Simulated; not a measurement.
# CdO (Monteponite) (Fm-3m): settings compared

One crystal, CdO (Monteponite), is run at these levels: RPBE, revPBE; tasks: band structure, single point, equation of state.

Program: an electronic-structure code. These are calculated values, not measurements. Logs are shortened: lines on timing, memory, paths and dates and some standing lists are left out, and cuts for length are marked.

### Step 1. Starting point

The structure is cubic, space group Fm-3m (No. 225). Conventional cell: a = 4.699 Å, b = 4.699 Å, c = 4.699 Å, α = 90.00°, β = 90.00°, γ = 90.00°. Around Cd (site symmetry m-3m) lie 6 O at 2.35 Å. Around O (site symmetry m-3m) lie 6 Cd at 2.35 Å.

### Step 2. Band structure, RPBE

Input file input.yaml:

```yaml
crystal:
  lattice:
    - [0.0, 2.3495, 2.3495]
    - [2.3495, 0.0, 2.3495]
    - [2.3495, 2.3495, 0.0]
  atoms:
    - { symbol: Cd, position: [0.0, 0.0, 0.0] }
    - { symbol: O, position: [0.5, 0.5, 0.5] }
hamiltonian:
  xc: rpbe
  pseudopotentials: { kind: paw }
kpoints:
  mp_grid: { grid: [10, 10, 10] }
  band_path:
    path:
      - [[0.0, 0.0, 0.0], [0.5, 0.0, 0.5], [0.5, 0.25, 0.75], [0.375, 0.375, 0.75], [0.0, 0.0, 0.0], [0.5, 0.5, 0.5], [0.625, 0.25, 0.625], [0.5, 0.25, 0.75], [0.5, 0.5, 0.5], [0.375, 0.375, 0.75]]
      - [[0.625, 0.25, 0.625], [0.5, 0.0, 0.5]]
    npoints: 14
scf:
  occupations: { method: fermi_dirac, width: 0.05 }
  n_extra_bands: 6
output:
  forces: true
  stress: true
  eigenvalues: true
  fatbands: false
  write_density: true
  write_potential: true
  elf: true
  volumetric_format: npy
```

Potentials or basis: built-in PAW.

Command:

```
$ dft run input.yaml --threads 2 --pin off --max-ram 5120MiB --backend cpu --events-out ev --progress --plain --runs-dir out
```

What it wrote:

```text
Warning: RAYON_NUM_THREADS=2 ignored (pool sized by the plan → 2); use --threads N
scf.n_extra_bands = 6 over 13 filled bands (N_el = 26.0): the run solves 19 bands
Engine: dft, aarch64-unknown-linux-gnu
Pseudopotentials: kind: paw
Pseudopotential: Cd, paw, valence charge 20, recommended cutoff 420 eV (normal), Cd.paw
Pseudopotential: O, paw, valence charge 6, recommended cutoff 420 eV (normal), O.paw
Functional definition: RPBE
  parameter kappa = 0.804
  parameter beta = 0.06672455060314922
  exchange = rpbe_x(kappa = kappa, mu = beta*pi^2/3)
  correlation = pbe_c(beta = beta)
Crystal: 2 atoms, lattice volume = 25.939 Å³
Basis set: ecut = 420 eV, 531 PW (Γ), exchange–correlation on 48×48×48 points (8 copies of the dense FFT grid, shifted against one another)
Bands: 19, of which v1, the nominal top of the filled ones, is band 13 counted from 1 (12 counted from 0)
Symmetry: 48 space group operations
Space group: Fm-3m (ITA 225), of the structure as read, at distance tolerance 3.0e-5 Å
k-points: 47 of 1000
Non-local potential: Cd, projectors of the file, l = 0: 3, l = 1: 2, l = 2: 2, l = 3: 1
Non-local potential: O, projectors of the file, l = 0: 2, l = 1: 2, l = 2: 1
PAW form: soft (Blöchl's): semilocal exchange-correlation on the pseudo side does not see the compensation charge
PAW frozen core: Cd, regenerated for the run's functional, and the local potential with it (the file was generated under x = pbe(κ = 0.804, μ = 0.2195149727645171), c = pbe(β = 0.06672455060314922))
PAW frozen core: O, regenerated for the run's functional, and the local potential with it (the file was generated under x = pbe(κ = 0.804, μ = 0.2195149727645171), c = pbe(β = 0.06672455060314922))
PAW one-centre angular grid: Cd, 590 points (default); XC on 64 Gauss nodes
PAW one-centre angular grid: O, 110 points (default); XC on 64 Gauss nodes
Initial density: superposition of atomic densities (neutral atoms: chi_scale 0, normalization atom), corrected by the library's trained network
Initial wavefunctions: pseudopotential atomic-orbital guess
Functional: x = rpbe, c = pbe(β = 0.06672455060314922)
SCF iter   1: F=—  HF=-8831.346808 eV  |F-HF|=—  |Δ(HF+E_count)|=         —  Δρ=6.38e-3  dr2=8.62e-3  ethr=1.77e-3  ⟨swp⟩=5.3  Hψ=3991  notcnv=0  defer=5
preconditioner: auto → none  [insulator: Δε(μ)=0.708 eV  Ē_g=18.740 eV  σ=0.050 eV  W_gap=0.96  n_scr=14 (ndim 8)  ℏωp=30.9 eV  f_vac=0.000  D(μ)=0.04/eV (n_scr^D=0)  ε∞_Penn≈3.7]
SCF iter   2: F=—  HF=-8831.344926 eV  |F-HF|=—  |Δ(HF+E_count)|=   1.88e-3  Δρ=2.14e-3  dr2=1.16e-3  ethr=3.32e-5  ⟨swp⟩=2.4  Hψ=1768  notcnv=0  defer=61
SCF iter   3: F=—  HF=-8831.344774 eV  |F-HF|=—  |Δ(HF+E_count)|=   1.53e-4  Δρ=7.47e-4  dr2=1.22e-4  ethr=4.45e-6  ⟨swp⟩=1.5  Hψ=859  notcnv=0  defer=61
SCF iter   4: F=—  HF=-8831.344762 eV  |F-HF|=—  |Δ(HF+E_count)|=   1.14e-5  Δρ=9.22e-5  dr2=9.91e-7  ethr=4.70e-7  ⟨swp⟩=1.7  Hψ=951  notcnv=0  defer=61
SCF iter   5: F=—  HF=-8831.344768 eV  |F-HF|=—  |Δ(HF+E_count)|=   5.10e-6  Δρ=9.06e-6  dr2=6.91e-9  ethr=3.81e-9  ⟨swp⟩=2.4  Hψ=1234  notcnv=0  defer=61
SCF iter   6: F=-8831.344768 eV  HF=-8831.344768 eV  |F-HF|=2.80e-10  |Δ(HF+E_count)|=   9.34e-9  Δρ=1.57e-6  dr2=5.25e-10  ethr=2.66e-11  ⟨swp⟩=7.4  Hψ=4934  notcnv=0
SCF 1 converged in 6 iterations: F = -8831.344768 eV  dr2 = 5.25e-10
NSCF: frozen V_eff on 142 k-points
SCF converged after 6 iterations
Free energy (F): -8831.344768 eV
Harris-Foulkes:  -8831.344768 eV  (|F-HF|=2.80e-10)
Internal energy: -8831.344232 eV  (E = F + TS)
E sigma→0 (E₀):  -8831.344500 eV
Entropy (-TS):   -0.000535 eV (-0.268 meV/atom)
Fermi energy:    13.013636 eV
--- Per-component energies (eV) ---
  E_band       = -348.498265
  E_kinetic    = 680.676722
  E_local      = -3035.659227  (includes V_loc(G=0)·N_el)
  E_nonlocal   = 82.083901
  E_hartree    = 1409.217939
  E_xc         = -251.065648
  E_vxc        = -315.840968  (∫ρ·V_xc dr)
  E_paw        = -4252.867133  (= ΣΔE_a)
  E_vpaw       = -578.195392  (= ΣTr[D̂ρ^β])
  E_aug_tail   = 0.002367  (compensation charges beyond the density's cutoff)
  E_ewald      = -3463.600073
  E_core_change = -0.133081  (= ΣΔE_core)
  E_smearing   = -0.000535  (= −TS)
  E_closure    = 0.000000  (closes the sum)
  Σ components = -8831.344768   (vs F -8831.344768, Δ=0.00e0)
--- Forces (eV/Å), atoms counted from 1 ---
  atom   1  Cd    -0.00000000     0.00000000    -0.00000000
  atom   2  O      0.00000000    -0.00000000    -0.00000000
  max |Σ_I F_I| component: 1.56e-29 eV/Å
--- Stress (GPa, compression-positive) ---
       10.617248       0.000000       0.000000
       -0.000000      10.617248      -0.000000
        0.000000       0.000000      10.617248
  P = ⅓ Tr σ = 10.6172 GPa (106.172 kbar)
--- Band table (eV; the first three rows and the last of 47) ---
  k-point 0: bands = ["-87.5929", "-48.6872", "-48.6872", "-48.6872", "-4.5790", "6.1210", "6.1210", "6.1210", "6.4261", "6.4261", "11.5031", "11.5031", "11.5031", "12.5193", "27.4746", "29.9579", "29.9579", "29.9579", "31.1680"]
  k-point 1: bands = ["-87.5928", "-48.6888", "-48.6874", "-48.6874", "-4.5116", "6.0815", "6.1374", "6.1374", "6.3592", "6.3592", "10.6530", "11.6420", "11.6420", "13.5195", "26.4249", "29.1275", "29.1275", "29.2104", "31.4114"]
  k-point 2: bands = ["-87.5925", "-48.6929", "-48.6881", "-48.6881", "-4.3293", "5.9329", "6.0252", "6.0252", "6.3607", "6.3607", "9.7435", "11.9906", "11.9906", "14.8951", "24.2216", "27.5911", "27.5911", "29.2611", "31.9909"]
  k-point 46: bands = ["-87.5916", "-48.6996", "-48.6969", "-48.6938", "-3.8621", "5.8736", "6.0078", "6.1656", "6.8017", "7.0107", "9.5784", "10.1395", "10.9740", "18.6959", "21.6601", "22.1828", "24.0320", "30.1084", "32.7710"]
```

Wall time 1.6 s (2 threads of Arm Neoverse V1, shared host); peak memory 0.3 GiB.

Results:

- Free energy: -8831.3448 eV
- Pressure: 10.6 GPa
- Band gap on the k mesh: none (metal or under the smearing width)

Levels at the corners of the path, in eV from the Fermi level:
| point | band 11 | band 12 | band 13 | band 14 | band 15 | band 16 |
| --- | --- | --- | --- | --- | --- | --- |
| Γ | -1.51 | -1.51 | -1.51 | -0.49 | 14.46 | 16.94 |
| X | -4.44 | -2.46 | -2.46 | 3.87 | 8.45 | 11.14 |
| W | -3.13 | -3.13 | -2.01 | 5.96 | 8.85 | 8.85 |
| K | -3.53 | -3.01 | -1.42 | 5.40 | 8.54 | 8.55 |
| Γ | -1.51 | -1.51 | -1.51 | -0.49 | 14.46 | 16.94 |
| L | -3.95 | -0.16 | -0.16 | 4.37 | 7.25 | 11.83 |
| U | -3.53 | -3.01 | -1.42 | 5.40 | 8.54 | 8.55 |
| W | -3.13 | -3.13 | -2.01 | 5.96 | 8.85 | 8.85 |
| L | -3.95 | -0.16 | -0.16 | 4.37 | 7.25 | 11.83 |
| K | -3.53 | -3.01 | -1.42 | 5.40 | 8.54 | 8.55 |
| U | -3.53 | -3.01 | -1.42 | 5.40 | 8.54 | 8.55 |
| X | -4.44 | -2.46 | -2.46 | 3.87 | 8.45 | 11.14 |

Caveat: the pressure holds a Pulay correction of +0.5 GPa for the finite cutoff; the PAW data sets come from PBE, with cores solved anew for the run's functional, which leaves a small shift of forces and pressure; this crystal is a semiconductor, whose small gap the functional closes, so the metal is an error of the method.

### Step 3. Single point, revPBE, 12.19 Å³/atom (volume scaled by 0.94)

Input file input.yaml:

```yaml
crystal:
  lattice:
    - [0.0, 2.3015375624, 2.3015375624]
    - [2.3015375624, 0.0, 2.3015375624]
    - [2.3015375624, 2.3015375624, 0.0]
  atoms:
    - { symbol: Cd, position: [0.0, 0.0, 0.0] }
    - { symbol: O, position: [0.5, 0.5, 0.5] }
hamiltonian:
  xc: revpbe
  pseudopotentials: { kind: paw }
kpoints:
  mp_grid: { grid: [10, 10, 10] }
scf:
  occupations: { method: fermi_dirac, width: 0.05 }
output:
  forces: true
  stress: true
  eigenvalues: true
```

Potentials or basis: built-in PAW.

Command:

```
$ dft run input.yaml --threads 2 --pin off --max-ram 5120MiB --backend cpu --events-out ev --progress --plain --runs-dir out
```

Run time: 0.79 s. Hardware: 2 threads of Arm Neoverse V1, shared host; peak memory 0.28 GiB.

The run converged. Its results:

| Property | Result |
| --- | --- |
| Free energy | -8828.3563 eV |
| Pressure | 20.6 GPa |
| Band gap on the k mesh | none (metal or under the smearing width) |

Caveat: the pressure holds a Pulay correction of +0.5 GPa for the finite cutoff; the PAW data sets come from PBE, with cores solved anew for the run's functional, which leaves a small shift of forces and pressure.

### Step 4. Single point, revPBE, 12.45 Å³/atom (volume scaled by 0.96)

Edit input.yaml of step 3 so:

```diff
@@ -2,5 +2,5 @@
   lattice:
-    - [0.0, 2.3015375624, 2.3015375624]
-    - [2.3015375624, 0.0, 2.3015375624]
-    - [2.3015375624, 2.3015375624, 0.0]
+    - [0.0, 2.3177461075, 2.3177461075]
+    - [2.3177461075, 0.0, 2.3177461075]
+    - [2.3177461075, 2.3177461075, 0.0]
   atoms:
@@ -19 +19,5 @@
   eigenvalues: true
+  write_density: true
+  write_potential: true
+  elf: true
+  volumetric_format: npy
```

Command:

```
$ dft run input.yaml --threads 2 --pin off --max-ram 5120MiB --backend cpu --events-out ev --progress --plain --runs-dir out
```

Wall time 1 s (2 threads of Arm Neoverse V1, shared host); peak memory 0.28 GiB.

It converged, with:

```
Free energy            : -8828.4162 eV
Pressure               : 16.5 GPa
Band gap on the k mesh : none (metal or under the smearing width)
```

Caveat: the pressure holds a Pulay correction of +0.5 GPa for the finite cutoff; the PAW data sets come from PBE, with cores solved anew for the run's functional, which leaves a small shift of forces and pressure.

### Step 5. Single point, revPBE, 12.71 Å³/atom (volume scaled by 0.98)

Input file input.yaml:

```yaml
crystal:
  lattice:
    - [0.0, 2.3337310685, 2.3337310685]
    - [2.3337310685, 0.0, 2.3337310685]
    - [2.3337310685, 2.3337310685, 0.0]
  atoms:
    - { symbol: Cd, position: [0.0, 0.0, 0.0] }
    - { symbol: O, position: [0.5, 0.5, 0.5] }
hamiltonian:
  xc: revpbe
  pseudopotentials: { kind: paw }
kpoints:
  mp_grid: { grid: [10, 10, 10] }
scf:
  occupations: { method: fermi_dirac, width: 0.05 }
output:
  forces: true
  stress: true
  eigenvalues: true
```

Command:

```
$ dft run input.yaml --threads 2 --pin off --max-ram 5120MiB --backend cpu --events-out ev --progress --plain --runs-dir out
```

Run time: 0.77 s. Hardware: 2 threads of Arm Neoverse V1, shared host; peak memory 0.28 GiB.

Results (log left out):

```
Free energy            : -8828.4633 eV
Pressure               : 12.7 GPa
Band gap on the k mesh : none (metal or under the smearing width)
```

Caveat: the pressure holds a Pulay correction of +0.5 GPa for the finite cutoff; the PAW data sets come from PBE, with cores solved anew for the run's functional, which leaves a small shift of forces and pressure.

### Step 6. Single point, revPBE, 12.97 Å³/atom

Edit input.yaml of step 5 so:

```diff
@@ -2,5 +2,5 @@
   lattice:
-    - [0.0, 2.3337310685, 2.3337310685]
-    - [2.3337310685, 0.0, 2.3337310685]
-    - [2.3337310685, 2.3337310685, 0.0]
+    - [0.0, 2.3495, 2.3495]
+    - [2.3495, 0.0, 2.3495]
+    - [2.3495, 2.3495, 0.0]
   atoms:
```

Potentials or basis: built-in PAW.

Command:

```
$ dft run input.yaml --threads 2 --pin off --max-ram 5120MiB --backend cpu --events-out ev --progress --plain --runs-dir out
```

Wall time 0.8 s (2 threads of Arm Neoverse V1, shared host); peak memory 0.28 GiB.

Results (log left out):

| Quantity | Value |
| --- | --- |
| Free energy | -8828.4990 eV |
| Pressure | 9.4 GPa |
| Band gap on the k mesh | none (metal or under the smearing width) |

Caveat: the pressure holds a Pulay correction of +0.5 GPa for the finite cutoff; the PAW data sets come from PBE, with cores solved anew for the run's functional, which leaves a small shift of forces and pressure.

### Step 7. Single point, revPBE, 13.23 Å³/atom (volume scaled by 1.02)

Edit input.yaml of step 6 so:

```diff
@@ -2,5 +2,5 @@
   lattice:
-    - [0.0, 2.3495, 2.3495]
-    - [2.3495, 0.0, 2.3495]
-    - [2.3495, 2.3495, 0.0]
+    - [0.0, 2.3650600561, 2.3650600561]
+    - [2.3650600561, 0.0, 2.3650600561]
+    - [2.3650600561, 2.3650600561, 0.0]
   atoms:
@@ -19 +19,5 @@
   eigenvalues: true
+  write_density: true
+  write_potential: true
+  elf: true
+  volumetric_format: npy
```

Command:

```
$ dft run input.yaml --threads 2 --pin off --max-ram 5120MiB --backend cpu --events-out ev --progress --plain --runs-dir out
```

It took 1 s on 2 threads of Arm Neoverse V1, shared host; peak memory 0.28 GiB.

It converged, with:

```yaml
Free_energy: -8828.5244 eV
Pressure: 6.4 GPa
Band_gap_on_the_k_mesh: none (metal or under the smearing width)
```

Caveat: the pressure holds a Pulay correction of +0.5 GPa for the finite cutoff; the PAW data sets come from PBE, with cores solved anew for the run's functional, which leaves a small shift of forces and pressure.

### Step 8. Single point, revPBE, 13.49 Å³/atom (volume scaled by 1.04)

Edit input.yaml of step 7 so:

```diff
@@ -2,5 +2,5 @@
   lattice:
-    - [0.0, 2.3650600561, 2.3650600561]
-    - [2.3650600561, 0.0, 2.3650600561]
-    - [2.3650600561, 2.3650600561, 0.0]
+    - [0.0, 2.3804180193, 2.3804180193]
+    - [2.3804180193, 0.0, 2.3804180193]
+    - [2.3804180193, 2.3804180193, 0.0]
   atoms:
```

Command:

```
$ dft run input.yaml --threads 2 --pin off --max-ram 5120MiB --backend cpu --events-out ev --progress --plain --runs-dir out
```

Run time: 1 s. Hardware: 2 threads of Arm Neoverse V1, shared host; peak memory 0.28 GiB.

Results (log left out):

```yaml
Free_energy: -8828.5406 eV
Pressure: 3.7 GPa
Band_gap_on_the_k_mesh: none (metal or under the smearing width)
```

Caveat: the pressure holds a Pulay correction of +0.5 GPa for the finite cutoff; the PAW data sets come from PBE, with cores solved anew for the run's functional, which leaves a small shift of forces and pressure.

### Step 9. Single point, revPBE, 13.75 Å³/atom (volume scaled by 1.06)

Input file input.yaml:

```yaml
crystal:
  lattice:
    - [0.0, 2.3955803263, 2.3955803263]
    - [2.3955803263, 0.0, 2.3955803263]
    - [2.3955803263, 2.3955803263, 0.0]
  atoms:
    - { symbol: Cd, position: [0.0, 0.0, 0.0] }
    - { symbol: O, position: [0.5, 0.5, 0.5] }
hamiltonian:
  xc: revpbe
  pseudopotentials: { kind: paw }
kpoints:
  mp_grid: { grid: [10, 10, 10] }
scf:
  occupations: { method: fermi_dirac, width: 0.05 }
output:
  forces: true
  stress: true
  eigenvalues: true
```

Potentials or basis: built-in PAW.

Command:

```
$ dft run input.yaml --threads 2 --pin off --max-ram 5120MiB --backend cpu --events-out ev --progress --plain --runs-dir out
```

Run time: 0.78 s. Hardware: 2 threads of Arm Neoverse V1, shared host; peak memory 0.28 GiB.

It converged, with:

```yaml
Free_energy: -8828.5485 eV
Pressure: 1.3 GPa
Band_gap_on_the_k_mesh: none (metal or under the smearing width)
```

Caveat: the pressure holds a Pulay correction of +0.4 GPa for the finite cutoff; the PAW data sets come from PBE, with cores solved anew for the run's functional, which leaves a small shift of forces and pressure.

### Step 10. Equation of state, revPBE

This step only gathers the single runs of the series.

Results:

```yaml
Equilibrium_volume: "13.89 Å³/atom (rough: see the caveat)"
Bulk_modulus: 116 GPa (rough)
```

Energy against volume, from the lowest point:
```tsv
volume (Å³/atom)	energy (meV/atom)
12.191	96.12
12.451	66.18
12.710	42.60
12.970	24.75
13.229	12.07
13.488	3.94
13.748	0.00
```

Caveat: the potentials were made for another functional, which shifts forces and pressure; the minimum lies near or beyond the end of the volumes run.
